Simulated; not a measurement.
# TiRh: further runs on the relaxed cell, part 2 of 2

Aim: for TiRh, compare with the cell as listed and measure the bulk modulus from energies at several volumes.

DFT PBE, scalar-relativistic, plane waves, PAW. Earlier steps stand in the parts before.

## 6. Volume × 1.06

Input file input.yaml:

```yaml
crystal:
  lattice:
    - [3.0241807482, 0.0, 0.0]
    - [0.0, 3.0241807482, 0.0]
    - [0.0, 0.0, 3.4734100605]
  atoms:
    - { symbol: Ti, position: [0.5, 0.5, 0.5] }
    - { symbol: Rh, position: [0.0, 0.0, 0.0] }
basis:
  ecutwfc: 420
kpoints:
  mp_grid: { grid: [14, 14, 12] }
hamiltonian:
  xc: pbe
scf:
  occupations: { method: gaussian, width: 0.1 }
output:
  forces: true
  stress: true
  eigenvalues: true
relax:
  adjacent_minimum: "off"
  f_tol: 0.01
  max_steps: 30
  cell: { stress_tol: 0.1, fix: [volume] }
```

On the command line:

```
> dft run input.yaml --threads 1 --pin off --max-ram 2560MiB --backend cpu --events-out ev --progress --plain --runs-dir out
```

Output (excerpt; [...] marks lines left out):

```text
Warning: RAYON_NUM_THREADS=1 ignored (pool sized by the plan → 1); use --threads N
[...]
Pseudopotentials: kind: paw
Pseudopotential: Ti, paw, valence charge 12, recommended cutoff 420 eV (normal), Ti.paw
Pseudopotential: Rh, paw, valence charge 17, recommended cutoff 420 eV (normal), Rh.paw
Functional definition: PBE
[...]
Crystal: 2 atoms, lattice volume = 31.767 Å³
Basis set: ecut = 420 eV, 611 PW (Γ), exchange–correlation on 48×48×48 points (8 copies of the dense FFT grid, shifted against one another)
Bands: 19, of which v1, the nominal top of the filled ones, is band 15 counted from 1 (14 counted from 0)
Symmetry: 16 space group operations
Space group: P4/mmm (ITA 123), of the structure as read, at distance tolerance 3.2e-5 Å
k-points: 252 of 2352
[...]
SCF iter   1: F=—  HF=-8903.982698 eV  |F-HF|=—  |Δ(HF+E_count)|=         —  Δρ=3.80e-3  dr2=1.27e-3  ethr=1.77e-3  ⟨swp⟩=4.2  Hψ=18533  notcnv=0
[...]
  atom   1  Ti     0.00000000    -0.00000000     0.00000000
  atom   2  Rh    -0.00000000     0.00000000     0.00000000
[...]
--- Stress (GPa, compression-positive) ---
       -9.666019       0.000000       0.000000
        0.000000      -9.666019       0.000000
        0.000000       0.000000      -9.794820
  P = ⅓ Tr σ = -9.7090 GPa (-97.090 kbar)
--- Band table (eV; the first three rows and the last of 252) ---
  k-point 0: bands = ["-61.5487", "-40.3903", "-29.4169", "-29.3902", "-29.3902", "-16.5913", "-16.4893", "-16.4893", "10.0243", "12.3822", "12.5275", "14.8956", "14.8956", "15.6150", "17.3502", "18.2986", "19.4683", "19.5631", "19.5631"]
[...]
--- Relaxed structure (1 steps of the walk, 1 accepted, 1 SCFs on fresh bases) ---
  F+E_penalty+E_count = -8903.98304814 eV   max|allowed force component| = 3.155e-30 eV/Å   (the final SCF, on the basis selected at the relaxed cell)
  cell:  # Å, volume = 31.7667 Å³
    - [3.0241807482, 0.0, 0.0]
    - [0.0, 3.0241807482, 0.0]
    - [0.0, 0.0, 3.4734100605]
  atoms:
    - { symbol: Ti, position: [0.5, 0.5, 0.49999999999999994] }
    - { symbol: Rh, position: [0.0, 0.0, 0.0] }
```

Run time: 15 s. Hardware: 1 thread of Intel Xeon Platinum 8488C (Sapphire Rapids), shared host; peak memory 0.52 GiB.

The steps of the relaxation:

```
step  E - E(step 1) (eV/cell)  largest force component (eV/Å)  pressure (GPa)  volume (Å³)
   1                   0.0000                          0.0000           -9.71        31.77
   2                   0.0000                          0.0000           -9.71        31.77
```

Step 1 is the start. Step 2 repeats the geometry before it on a plane-wave basis chosen anew for that cell, so its energy need not be comparable with the rows above.

|  | before | after | change |
| --- | --- | --- | --- |
| a (Å) | 3.024 | 3.024 | 0.0 % |
| b (Å) | 3.024 | 3.024 | 0.0 % |
| c (Å) | 3.473 | 3.473 | 0.0 % |
| volume (Å³/atom) | 15.88 | 15.88 | 0.0 % |
| shortest distance (Å) | 2.755 | 2.755 | 0.0 % |
| space group (0.01 Å) | P4/mmm | P4/mmm | same |

Forces and stress were held to the start's 16 operations: a distortion of lower symmetry was not tested.

## 7. Point at V/V0 = 0.91

Edit input.yaml of step 6 so:

```diff
@@ -2,5 +2,5 @@
   lattice:
-    - [3.0241807482, 0.0, 0.0]
-    - [0.0, 3.0241807482, 0.0]
-    - [0.0, 0.0, 3.4734100605]
+    - [2.8742172182, 0.0, 0.0]
+    - [0.0, 2.8742172182, 0.0]
+    - [0.0, 0.0, 3.3011700798]
   atoms:
```

On the command line:

```
> dft run input.yaml --threads 1 --pin off --max-ram 2560MiB --backend cpu --events-out ev --progress --plain --runs-dir out
```

Output (excerpt; [...] marks lines left out):

```text
Warning: RAYON_NUM_THREADS=1 ignored (pool sized by the plan → 1); use --threads N
[...]
Pseudopotentials: kind: paw
Pseudopotential: Ti, paw, valence charge 12, recommended cutoff 420 eV (normal), Ti.paw
Pseudopotential: Rh, paw, valence charge 17, recommended cutoff 420 eV (normal), Rh.paw
Functional definition: PBE
[...]
Crystal: 2 atoms, lattice volume = 27.271 Å³
Basis set: ecut = 420 eV, 543 PW (Γ), exchange–correlation on 40×40×48 points (8 copies of the dense FFT grid, shifted against one another)
Bands: 19, of which v1, the nominal top of the filled ones, is band 15 counted from 1 (14 counted from 0)
Symmetry: 16 space group operations
Space group: P4/mmm (ITA 123), of the structure as read, at distance tolerance 3.0e-5 Å
k-points: 252 of 2352
[...]
SCF iter   1: F=—  HF=-8903.870302 eV  |F-HF|=—  |Δ(HF+E_count)|=         —  Δρ=5.23e-3  dr2=2.42e-3  ethr=1.77e-3  ⟨swp⟩=4.2  Hψ=18667  notcnv=0
[...]
  atom   1  Ti     0.00000000    -0.00000000     0.00000000
  atom   2  Rh    -0.00000000    -0.00000000     0.00000000
[...]
--- Stress (GPa, compression-positive) ---
       21.966762       0.000000       0.000000
        0.000000      21.966762       0.000000
        0.000000       0.000000      22.102101
  P = ⅓ Tr σ = 22.0119 GPa (220.119 kbar)
--- Band table (eV; the first three rows and the last of 252) ---
  k-point 0: bands = ["-58.4650", "-36.6559", "-26.3666", "-26.2903", "-26.2903", "-12.8762", "-12.7140", "-12.7140", "12.7932", "14.7210", "14.9045", "17.8872", "17.8872", "18.7976", "20.8294", "22.0305", "23.4890", "23.6210", "23.6210"]
[...]
--- Relaxed structure (1 steps of the walk, 1 accepted, 1 SCFs on fresh bases) ---
  F+E_penalty+E_count = -8903.87044613 eV   max|allowed force component| = 1.282e-29 eV/Å   (the final SCF, on the basis selected at the relaxed cell)
  cell:  # Å, volume = 27.2714 Å³
    - [2.8742172182, 0.0, 0.0]
    - [0.0, 2.8742172182, 0.0]
    - [0.0, 0.0, 3.3011700798]
  atoms:
    - { symbol: Ti, position: [0.5, 0.5, 0.5] }
    - { symbol: Rh, position: [0.0, 0.0, 0.0] }
```

It took 13 s on 1 thread of Intel Xeon Platinum 8488C (Sapphire Rapids), shared host; peak memory 0.5 GiB.

Relaxation path:

```csv
step,energy from step 1 (eV/cell),largest force component (eV/Å),pressure (GPa),volume (Å³)
1,0.0000,0.0000,22.01,27.27
2,0.0000,0.0000,22.01,27.27
```

Step 1 is the start. Step 2 repeats the geometry before it on a plane-wave basis chosen anew for that cell, so its energy need not be comparable with the rows above.

|  | before | after | change |
| --- | --- | --- | --- |
| a (Å) | 2.874 | 2.874 | 0.0 % |
| b (Å) | 2.874 | 2.874 | 0.0 % |
| c (Å) | 3.301 | 3.301 | 0.0 % |
| volume (Å³/atom) | 13.64 | 13.64 | 0.0 % |
| shortest distance (Å) | 2.618 | 2.618 | 0.0 % |
| space group (0.01 Å) | P4/mmm | P4/mmm | same |

Forces and stress were held to the start's 16 operations: a distortion of lower symmetry was not tested.

## 8. Point at V/V0 = 1.10

Edit input.yaml of step 7 so:

```diff
@@ -2,5 +2,5 @@
   lattice:
-    - [2.8742172182, 0.0, 0.0]
-    - [0.0, 2.8742172182, 0.0]
-    - [0.0, 0.0, 3.3011700798]
+    - [3.0617520526, 0.0, 0.0]
+    - [0.0, 3.0617520526, 0.0]
+    - [0.0, 0.0, 3.516562424]
   atoms:
```

On the command line:

```
> dft run input.yaml --threads 1 --pin off --max-ram 2560MiB --backend cpu --events-out ev --progress --plain --runs-dir out
```

Output (excerpt; [...] marks lines left out):

```text
[...]
relax step   3: F+E_penalty+E_count = -8903.89148640 eV  Δ(F+E_penalty+E_count) = -8.898e-7 eV  max|allowed force component| = 7.889e-31 eV/Å  Δτ_max = 0.0000 Å  P = -14.594 GPa  Ω = 32.965 Å³  fix = [volume]  reactions: volume -14.594 GPa  stress off target by 4.32e-2 GPa on what of the [...]
SCF converged after 8 iterations
Free energy (F): -8903.891486 eV
[...]
E sigma→0 (E₀):  -8903.882827 eV
Entropy (-TS):   -0.017319 eV (-8.659 meV/atom)
Fermi energy:    16.366391 eV
[...]
--- Forces (eV/Å), atoms counted from 1 ---
  atom   1  Ti     0.00000000     0.00000000     0.00000000
  atom   2  Rh     0.00000000     0.00000000     0.00000000
[...]
--- Stress (GPa, compression-positive) ---
      -14.572459       0.000000       0.000000
        0.000000     -14.572459       0.000000
        0.000000       0.000000     -14.637271
  P = ⅓ Tr σ = -14.5941 GPa (-145.941 kbar)
--- Band table (eV; the first three rows and the last of 252) ---
  k-point 0: bands = ["-62.2314", "-41.2243", "-30.0943", "-30.0766", "-30.0766", "-17.4198", "-17.3309", "-17.3309", "9.4291", "11.8581", "11.9912", "14.2300", "14.2300", "14.8947", "16.5905", "17.4678", "18.5759", "18.6624", "18.6624"]
[...]
--- Relaxed structure (2 steps of the walk, 2 accepted, 1 SCFs on fresh bases) ---
  F+E_penalty+E_count = -8903.89148640 eV   max|allowed force component| = 7.889e-31 eV/Å   (the final SCF, on the basis selected at the relaxed cell)
  cell:  # Å, volume = 32.9654 Å³
    - [3.0654589876127067, -4.597598648626255e-35, 0.0]
    - [-4.597598648626255e-35, 3.0654589876127067, 0.0]
    - [0.0, 0.0, 3.5080626941556545]
  atoms:
    - { symbol: Ti, position: [0.49999999999999994, 0.49999999999999994, 0.4999999999999999] }
    - { symbol: Rh, position: [4.9142867978966914e-37, 6.142858497370864e-38, 0.0] }
```

Wall time 24 s (1 thread of Intel Xeon Platinum 8488C (Sapphire Rapids), shared host); peak memory 0.53 GiB.

## 9. Volume × 0.88

Edit input.yaml of step 8 so:

```diff
@@ -2,5 +2,5 @@
   lattice:
-    - [3.0617520526, 0.0, 0.0]
-    - [0.0, 3.0617520526, 0.0]
-    - [0.0, 0.0, 3.516562424]
+    - [2.8422788278, 0.0, 0.0]
+    - [0.0, 2.8422788278, 0.0]
+    - [0.0, 0.0, 3.264487376]
   atoms:
```

On the command line:

```
> dft run input.yaml --threads 1 --pin off --max-ram 2560MiB --backend cpu --events-out ev --progress --plain --runs-dir out
```

Output (excerpt; [...] marks lines left out):

```text
[...]
relax step   2: F+E_penalty+E_count = -8903.71937868 eV  Δ(F+E_penalty+E_count) = -1.954e-9 eV  max|allowed force component| = 1.547e-28 eV/Å  Δτ_max = 0.0000 Å  P = +32.109 GPa  Ω = 26.372 Å³  fix = [volume]  reactions: volume +32.109 GPa  stress off target by 8.70e-2 GPa on what of the [...]
SCF converged after 7 iterations
Free energy (F): -8903.719379 eV
[...]
E sigma→0 (E₀):  -8903.712902 eV
Entropy (-TS):   -0.012954 eV (-6.477 meV/atom)
Fermi energy:    21.416820 eV
[...]
--- Forces (eV/Å), atoms counted from 1 ---
  atom   1  Ti    -0.00000000    -0.00000000     0.00000000
  atom   2  Rh     0.00000000     0.00000000     0.00000000
[...]
--- Stress (GPa, compression-positive) ---
       32.065082      -0.000000       0.000000
       -0.000000      32.065082      -0.000000
        0.000000      -0.000000      32.195530
  P = ⅓ Tr σ = 32.1086 GPa (321.086 kbar)
--- Band table (eV; the first three rows and the last of 252) ---
  k-point 0: bands = ["-57.7282", "-35.7714", "-25.6399", "-25.5482", "-25.5482", "-11.9948", "-11.8160", "-11.8160", "13.4772", "15.2731", "15.4657", "18.6002", "18.6002", "19.5587", "21.6562", "22.9210", "24.4496", "24.5917", "24.5917"]
[...]
--- Relaxed structure (1 steps of the walk, 1 accepted, 1 SCFs on fresh bases) ---
  F+E_penalty+E_count = -8903.71937868 eV   max|allowed force component| = 1.547e-28 eV/Å   (the final SCF, on the basis selected at the relaxed cell)
  cell:  # Å, volume = 26.3723 Å³
    - [2.8422788278, 0.0, 0.0]
    - [0.0, 2.8422788278, 0.0]
    - [0.0, 0.0, 3.264487376]
  atoms:
    - { symbol: Ti, position: [0.5, 0.5, 0.5000000000000001] }
    - { symbol: Rh, position: [0.0, 0.0, 0.0] }
```

It took 14 s on 1 thread of Intel Xeon Platinum 8488C (Sapphire Rapids), shared host; peak memory 0.5 GiB.

## 10. Equation of state

```csv
volume (Å³/atom),energy above the lowest point (meV/atom),pressure (GPa),gap on the mesh (eV)
13.186,160.0,32.11,0.00
13.636,84.6,22.01,0.00
14.085,35.3,13.44,0.00
14.535,8.2,6.17,0.00
14.984,0.0,-0.01,0.00
15.434,7.7,-5.26,0.00
15.883,29.0,-9.71,0.00
16.483,75.0,-14.59,0.00
```

## 11. Outcome

This closing draws on all 2 parts.

| quantity | value |
| --- | --- |
| listed cell | 1.5 meV/atom above the relaxed cell, 0.5 GPa, gap none (metal) |
| equilibrium volume of the fit | 14.98 Å³/atom |
| bulk modulus | 189 GPa |
| its pressure derivative | 4.4 |

In words: The listed cell costs 1.5 meV/atom and carries a pressure of 0.5 GPa at this level. The fit puts the minimum at 14.98 Å³/atom with B = 189 GPa and B' = 4.4.
